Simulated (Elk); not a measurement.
# SnSe2 (P-3m1) in Elk: notebook

Aim: see how the results for SnSe2 move with the level of theory and the settings. Levels: TB-mBJ, LDA. Tasks: band structure.

Everything below comes from runs of Elk 11.2.3 (patched build). Logs are shortened: lines on timing, memory, paths and dates and some standing lists are left out, and cuts for length are marked.

### 1 Starting point

The structure is trigonal, space group P-3m1 (No. 164). Conventional cell: a = 3.811 Å, b = 3.811 Å, c = 6.136 Å, α = 90.00°, β = 90.00°, γ = 120.00°. Sn (site symmetry -3m) is surrounded by 6 Se at 2.68 Å. Se (site symmetry 3m) is surrounded by 3 Sn at 2.68 Å.

### 2 Band structure, TB-mBJ

File elk.in:

```
tasks
  0
  21

xctype
  100 208 12

rgkmax
  8.0

gmaxvr
  14.0

lmaxapw
  9

lmaxo
  8

nrmtscf
  2

nempty
  8

epsengy
  0.01

maxscl
  80

stype
  3

swidth
  0.001837466

metagga
  .true.

plot1d
  8 80
  0.0 0.0 0.0
  0.5 0.0 0.0
  0.3333333333 0.3333333333 0.0
  0.0 0.0 0.0
  0.0 0.0 0.5
  0.5 0.0 0.5
  0.3333333333 0.3333333333 0.5
  0.0 0.0 0.5

sppath
  './'

avec
  7.20174626095 0.00000000000 0.00000000000
  -3.60087313047 6.23689521355 0.00000000000
  0.00000000000 0.00000000000 11.59535950070

atoms
  2
  'Sn.in'
  1
  0.0000000000 0.0000000000 0.0000000000   0.000 0.000 0.000
  'Se.in'
  2
  0.6666666667 0.3333333333 0.7510000000   0.000 0.000 0.000
  0.3333333333 0.6666666667 0.2490000000   0.000 0.000 0.000

ngridk
  8 8 5
```

File Sn.in:

```
 'Sn'                                       : spsymb
 'tin'                                      : spname
  -50.0000                                  : spzn
   216395.0922                              : spmass
  0.282843E-06    2.5200    49.2770    600    : rminsp, rmt, rmaxsp, nrmt
  17                                        : nstsp
   1   0   1   2.00000  T                   : nsp, lsp, ksp, occsp, spcore
   2   0   1   2.00000  T
   2   1   1   2.00000  T
   2   1   2   4.00000  T
   3   0   1   2.00000  T
   3   1   1   2.00000  T
   3   1   2   4.00000  T
   3   2   2   4.00000  T
   3   2   3   6.00000  T
   4   0   1   2.00000  T
   4   1   1   2.00000  F
   4   1   2   4.00000  F
   4   2   2   4.00000  F
   4   2   3   6.00000  F
   5   0   1   2.00000  F
   5   1   1   1.00000  F
   5   1   2   1.00000  F
   1                                        : apword
    0.1500   0  F                           : apwe0, apwdm, apwve
   0                                        : nlx
   5                                        : nlorb
   0   2                                    : lorbl, lorbord
    0.1500   0  F                           : lorbe0, lorbdm, lorbve
    0.1500   1  F
   1   2                                    : lorbl, lorbord
    0.1500   0  F                           : lorbe0, lorbdm, lorbve
    0.1500   1  F
   2   2                                    : lorbl, lorbord
    0.1500   0  F                           : lorbe0, lorbdm, lorbve
    0.1500   1  F
   1   2                                    : lorbl, lorbord
    0.1500   0  F                           : lorbe0, lorbdm, lorbve
   -3.1993   0  T
   2   2                                    : lorbl, lorbord
    0.1500   0  F                           : lorbe0, lorbdm, lorbve
   -0.9327   0  T
```

File Se.in:

```
 'Se'                                       : spsymb
 'selenium'                                 : spname
  -34.0000                                  : spzn
   143935.2749                              : spmass
  0.342997E-06    2.3200    37.1314    500    : rminsp, rmt, rmaxsp, nrmt
  12                                        : nstsp
   1   0   1   2.00000  T                   : nsp, lsp, ksp, occsp, spcore
   2   0   1   2.00000  T
   2   1   1   2.00000  T
   2   1   2   4.00000  T
   3   0   1   2.00000  T
   3   1   1   2.00000  T
   3   1   2   4.00000  T
   3   2   2   4.00000  F
   3   2   3   6.00000  F
   4   0   1   2.00000  F
   4   1   1   2.00000  F
   4   1   2   2.00000  F
   1                                        : apword
    0.1500   0  F                           : apwe0, apwdm, apwve
   0                                        : nlx
   5                                        : nlorb
   0   2                                    : lorbl, lorbord
    0.1500   0  F                           : lorbe0, lorbdm, lorbve
    0.1500   1  F
   1   2                                    : lorbl, lorbord
    0.1500   0  F                           : lorbe0, lorbdm, lorbve
    0.1500   1  F
   2   2                                    : lorbl, lorbord
    0.1500   0  F                           : lorbe0, lorbdm, lorbve
    0.1500   1  F
   2   2                                    : lorbl, lorbord
    0.1500   0  F                           : lorbe0, lorbdm, lorbve
   -1.9444   0  T
   0   2                                    : lorbl, lorbord
    0.1500   0  F                           : lorbe0, lorbdm, lorbve
   -0.6402   0  T
```

Potentials or basis: APW+lo.

Command:

```bash
> OMP_NUM_THREADS=4 elk
```

INFO.OUT:

```text
┌─────────────────────────┐
│ Elk code version 11.2.3 │
└─────────────────────────┘

All units are atomic (Hartree, Bohr, etc.)

┌─────────────────────────────────────────────────┐
│ Ground-state run starting from atomic densities │
└─────────────────────────────────────────────────┘

Lattice vectors :
   7.201746261       0.000000000       0.000000000
  -3.600873130       6.236895214       0.000000000
   0.000000000       0.000000000       11.59535950

Reciprocal lattice vectors :
  0.8724530245      0.5037109886      -0.000000000
   0.000000000       1.007421977       0.000000000
   0.000000000      -0.000000000      0.5418706774

Unit cell volume      :    520.8233915
Brillouin zone volume :   0.4762655009

Muffin-tin inner radius fraction :   0.1000000000E-01

Nuclei treated as point charges

Species : 1 (Sn)
 parameters loaded from : Sn.in
 name : tin
 nuclear charge    :   -50.00000000
 electronic charge :    50.00000000
 atomic mass :    216395.0922
 muffin-tin radius :    2.520000000
 number of radial points in muffin-tin :   1797
 inner part over the whole radius :   0.9927757210E-02
 number on inner part of muffin-tin    :   1185
 approximate nuclear radius :   0.8828114845E-04
 number of mesh points to nuclear radius :    436
 atomic positions (lattice), magnetic fields (Cartesian) :
  1 :   0.00000000  0.00000000  0.00000000    0.00000000  0.00000000  0.00000000

Species : 2 (Se)
 parameters loaded from : Se.in
 name : selenium
 nuclear charge    :   -34.00000000
 electronic charge :    34.00000000
 atomic mass :    143935.2749
 muffin-tin radius :    2.320000000
 number of radial points in muffin-tin :   1497
 inner part over the whole radius :   0.9919389257E-02
 number on inner part of muffin-tin    :    984
 approximate nuclear radius :   0.7785908700E-04
 number of mesh points to nuclear radius :    351
 atomic positions (lattice), magnetic fields (Cartesian) :
  1 :  -0.33333333  0.33333333 -0.24900000    0.00000000  0.00000000  0.00000000
  2 :   0.33333333 -0.33333333  0.24900000    0.00000000  0.00000000  0.00000000

Total number of atoms per unit cell :    3
Total muffin-tin volume :    171.6454972
 ratio of muffin-tin to unit cell volume :   0.3295656454

Spin treatment :
 spin-unpolarised

Number of Bravais lattice symmetries :   24
Number of crystal symmetries         :   12
Crystal has inversion symmetry
Real symmetric eigensolver will be used

k-point grid :      8     8     5
k-point offset :    0.000000000       0.000000000       0.000000000
k-point set is reduced with full crystal symmetry group
Total number of k-points :       40

Muffin-tin radius times maximum |G+k| :    8.000000000
 using average radius
Maximum |G+k| for APW functions       :    3.351955307
Maximum (1/2)|G+k|²                   :    5.617802191
Maximum |G| for potential and density :    16.00000000
Constant for pseudocharge density :   10
 order of it for each species :   17  17
 order of it for pair densities of each species (exact exchange by exxq0 0: 19) :   14  12
Radial integration step length :    1

G-vector grid sizes :     40    40    60
Number of G-vectors :    36071

Maximum angular momentum used for
 APW functions            :    9
 outer part of muffin-tin :    8
 inner part of muffin-tin :    2

Total nuclear charge    :   -118.0000000
Total core charge       :    66.00000000
Total valence charge    :    52.00000000
Total excess charge     :    0.000000000
Total electronic charge :    118.0000000

Effective Wigner radius, rₛ :    1.017591073

Number of empty states         :     24
Total number of valence states :     51
Total number of core states    :     66

Third-order local-orbitals added for an l without core states : T
Total number of local-orbitals :     57

Using Libxc version 7.0.0
Exchange-correlation functional :    100   208    12
 mgga_x_tb09; lda_c_pw
 gradient requirement :    6
 meta-GGA
 potential-only functional

Smearing type :    3
[... 16 lines left out ...]

Energies :
 Fermi                       :    -0.52871195037626
 sum of occupied eigenvalues :     -6964.2100876612
 electron kinetic            :      11915.824840946
 core electron kinetic       :      11096.696464965
 Coulomb                     :     -22593.441938845
 Coulomb potential           :     -17715.691186397
 nuclear-nuclear             :     -1097.6154461041
 electron-nuclear            :     -25296.063392686
 Madelung                    :     -13735.596345646
 xc potential                :     -1164.3437422102
 exchange                    :      0.0000000000000
 correlation                 :      0.0000000000000
 electron entropic           :    -0.57638122264632E-05
 total energy                :     -10677.617103663

Density of states at Fermi energy :   0.2122546972
 (states/Hartree/unit cell)

Estimated indirect band gap :   0.2015761758E-01
 from k-point 2 to k-point 1
Estimated direct band gap   :   0.2046005132E-01
 at k-point 1

Charges :
 core                        :    66.00000000
 valence                     :    52.00000000
 interstitial                :    2.358873899
 muffin-tins (core leakage)
  species : 1 (Sn)
   atom 1                    :    48.08554545     (  0.3196056318E-04)
  species : 2 (Se)
   atom 1                    :    33.77779032     (  0.1980529116E-04)
   atom 2                    :    33.77779032     (  0.1980529116E-04)
 total in muffin-tins        :    115.6411261
 total calculated charge     :    117.9997578
 total charge                :    118.0000000
 error                       :   0.2422064777E-03

Tran-Blaha '09 constant c :    1.445549333

┌─────────────────┐
│ Loop number : 2 │
└─────────────────┘

Energies :
 Fermi                       :    -0.51876332998373
 sum of occupied eigenvalues :     -6958.1339803387
 electron kinetic            :      11708.834470976
 core electron kinetic       :      10933.738558778
 Coulomb                     :     -22587.620951971
 Coulomb potential           :     -17714.120862377
 nuclear-nuclear             :     -1097.6154461041
 electron-nuclear            :     -25285.929628582
 Madelung                    :     -13730.560520782
 xc potential                :     -952.84758893766
 exchange                    :      0.0000000000000
 correlation                 :      0.0000000000000
 electron entropic           :    -0.54490340925389E-05
 total energy                :     -10878.786486444

Density of states at Fermi energy :   0.2007994552
 (states/Hartree/unit cell)

Estimated indirect band gap :   0.2033483931E-01
 from k-point 2 to k-point 1
Estimated direct band gap   :   0.2070750307E-01
 at k-point 1

Charges :
 core                        :    66.00000000
 valence                     :    52.00000000
 interstitial                :    2.401454263
 muffin-tins (core leakage)
  species : 1 (Sn)
   atom 1                    :    48.09371839     (  0.3259043075E-04)
  species : 2 (Se)
   atom 1                    :    33.75241367     (  0.2034762584E-04)
   atom 2                    :    33.75241367     (  0.2034762584E-04)
 total in muffin-tins        :    115.5985457
 total calculated charge     :    117.9997549
 total charge                :    118.0000000
 error                       :   0.2451054594E-03

Tran-Blaha '09 constant c :    1.441662455

RMS change in Kohn-Sham potential (target) :    766.8360033     (   1000000.000    )
Absolute change in total energy (target)   :    201.1693828     (  0.1000000000E-05)

[... 44 loops left out; their totals and residuals stand in TOTENERGY.OUT and RMSDVS.OUT ...]

┌──────────────────┐
│ Loop number : 47 │
└──────────────────┘

Energies :
 Fermi                       :     0.20128119080264
 sum of occupied eigenvalues :     -6561.2254924682
 electron kinetic            :      11492.629918761
 core electron kinetic       :      10844.884814254
 Coulomb                     :     -22190.285944780
 Coulomb potential           :     -17591.251244902
 nuclear-nuclear             :     -1097.6154461041
 electron-nuclear            :     -24614.972177728
 Madelung                    :     -13394.660322329
 xc potential                :     -462.60416632735
 exchange                    :      0.0000000000000
 correlation                 :      0.0000000000000
 electron entropic           :    -0.35102686412660E-08
 total energy                :     -10697.656026022

Density of states at Fermi energy :   0.6722484630E-04
 (states/Hartree/unit cell)

Estimated indirect band gap :   0.5089860759E-01
 from k-point 1 to k-point 30
Estimated direct band gap   :   0.6885606793E-01
 at k-point 1

Charges :
 core                        :    66.00000000
 valence                     :    52.00000000
 interstitial                :    5.499563179
 muffin-tins (core leakage)
  species : 1 (Sn)
   atom 1                    :    47.83119492     (  0.9905883444E-04)
  species : 2 (Se)
   atom 1                    :    32.33462095     (  0.8991816453E-04)
   atom 2                    :    32.33462095     (  0.8991816453E-04)
 total in muffin-tins        :    112.5004368
 total calculated charge     :    117.9995803
 total charge                :    118.0000000
 error                       :   0.4196528482E-03

Tran-Blaha '09 constant c :    1.247866993

RMS change in Kohn-Sham potential (target) :   0.7923113780E-02 (   1000000.000    )
Absolute change in total energy (target)   :   0.8598544810E-06 (  0.1000000000E-05)

Convergence targets achieved

┌──────────────────┐
│ Loop number : 48 │
└──────────────────┘

Energies :
 Fermi                       :     0.20128118678039
 sum of occupied eigenvalues :     -6561.2254918912
 electron kinetic            :      11492.629917068
 core electron kinetic       :      10844.884813041
 Coulomb                     :     -22190.285942280
 Coulomb potential           :     -17591.251242679
 nuclear-nuclear             :     -1097.6154461041
 electron-nuclear            :     -24614.972174955
 Madelung                    :     -13394.660320940
 xc potential                :     -462.60416628013
 exchange                    :      0.0000000000000
 correlation                 :      0.0000000000000
 electron entropic           :    -0.35102675307121E-08
 total energy                :     -10697.656025215

Density of states at Fermi energy :   0.6722482363E-04
 (states/Hartree/unit cell)

Estimated indirect band gap :   0.5089860874E-01
 from k-point 1 to k-point 30
Estimated direct band gap   :   0.6885607002E-01
 at k-point 1

Charges :
 core                        :    66.00000000
 valence                     :    52.00000000
 interstitial                :    5.499563189
 muffin-tins (core leakage)
  species : 1 (Sn)
   atom 1                    :    47.83119491     (  0.9905883327E-04)
  species : 2 (Se)
   atom 1                    :    32.33462095     (  0.8991816188E-04)
   atom 2                    :    32.33462095     (  0.8991816188E-04)
 total in muffin-tins        :    112.5004368
 total calculated charge     :    117.9995803
 total charge                :    118.0000000
 error                       :   0.4196528400E-03

Tran-Blaha '09 constant c :    1.247866994

┌──────────────────────────────┐
│ Self-consistent loop stopped │
└──────────────────────────────┘

Wrote STATE.OUT
```

Wall time 7 min (4 threads of Arm Neoverse V1, shared host); peak memory 0.53 GiB.

What came out:

```yaml
Band_gap_on_the_k_mesh: 1.39 eV, indirect (least direct gap 1.87 eV)
Band_gap_along_the_path: 1.40 eV, indirect (least direct gap 1.87 eV)
```

Levels at the corners of the path, in eV from the valence-band top:
```tsv
point	band 23	band 24	band 25	band 26	band 27	band 28	band 29	band 30
Γ	-0.74	-0.45	-0.45	-0.02	1.85	3.67	5.14	5.14
M	-2.76	-2.62	-1.06	-0.36	1.61	4.47	5.98	5.98
K	-3.52	-3.26	-1.43	-1.43	1.97	7.19	7.19	7.77
Γ	-0.74	-0.45	-0.45	-0.02	1.85	3.67	5.14	5.14
A	-0.82	-0.82	-0.31	-0.31	2.95	3.69	4.86	4.86
L	-2.47	-1.87	-0.81	-0.70	1.40	4.92	5.41	6.23
H	-4.01	-3.58	-0.39	-0.39	2.98	5.37	5.37	6.83
A	-0.82	-0.82	-0.31	-0.31	2.95	3.69	4.86	4.86
```

Caveat: this is a model potential without an energy functional, so only levels have meaning; spin-orbit coupling is left out, which moves the levels of the heavy elements.

(Continued in part 2 of 2.)
